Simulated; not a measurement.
Runs of the program on WS2 (Tungstenite). It takes space group P6_3/mmc (No. 194, hexagonal). The conventional cell has a = 3.180 Å, b = 3.180 Å, c = 12.500 Å, α = 90.00°, β = 90.00°, γ = 120.00°. W (site symmetry -6m2) is surrounded by 6 S at 2.41 Å. S (site symmetry 3m) is surrounded by 3 W at 2.41 Å.

```tsv
task	level	cell	cutoff (eV)	points for each segment of the path	gap on the mesh (eV)	pressure (GPa)	relaxed volume (Å³/atom)	largest force (eV/Å)
relaxation of cell and atoms	BLYP	relaxed	420	-	1.62	0.0	(b)	-
relaxation of cell and atoms	revPBE+D4	relaxed	420	-	0.84	0.0	(c)	0.01
band structure	r2SCAN	as given	500	14	1.23	0.2	-	0.12
relaxation of cell and atoms	PBEsol	relaxed	420	-	1.17	0.0	18.14	-
relaxation of cell and atoms	RPBE	relaxed	420	-	(a)	0.0	24.10	-
```

Alike in all rows: potentials or basis built-in PAW; no spin polarisation; k mesh 10 × 10 × 3; smearing fermi-dirac 0.05 eV.

Task: Fill in the values left out.

Result: (a) 1.81; (b) 30.38; (c) 16.87.

Caveats: spin-orbit coupling is left out, which moves the levels of the heavy elements; the PAW data sets come from PBE, with cores solved anew for the run's functional, which leaves a small shift of forces and pressure; odd divisions of the mesh miss points on the zone boundary, where band edges often lie, so the gap on the mesh can be too wide (some runs); the plane-wave basis is chosen anew once the cell has moved, so the energies of steps on either side of that aren't comparable (some runs); the volume moved by over 15 % (some runs); this functional lacks dispersion, which binds the layers, so the pressure and a relaxed spacing across them are unreliable, and here the layers came unbound (some runs); the volume moved by +67 % from the deposited cell, more than functionals usually miss (some runs).

A k mesh can miss the band edges, and the runs leave out spin-orbit coupling on W.

Wall-clock times with 6 atoms in the input: revPBE+D4 cell relaxation, 32 s; PBEsol cell relaxation, 32 s; r2SCAN band structure, 39 s; RPBE cell relaxation, 79 s; BLYP cell relaxation, 3.6 min. They ran on 2 threads of Intel Xeon at 2.5 GHz (Skylake/Cascade Lake). Launch command: `dft run input.yaml --threads 2 --pin off --max-ram 5632MiB --backend cpu --events-out ev --progress --plain --runs-dir out`. The times give a sense of scale, and aren't a controlled comparison. The hosts were shared, and the program was a development build.
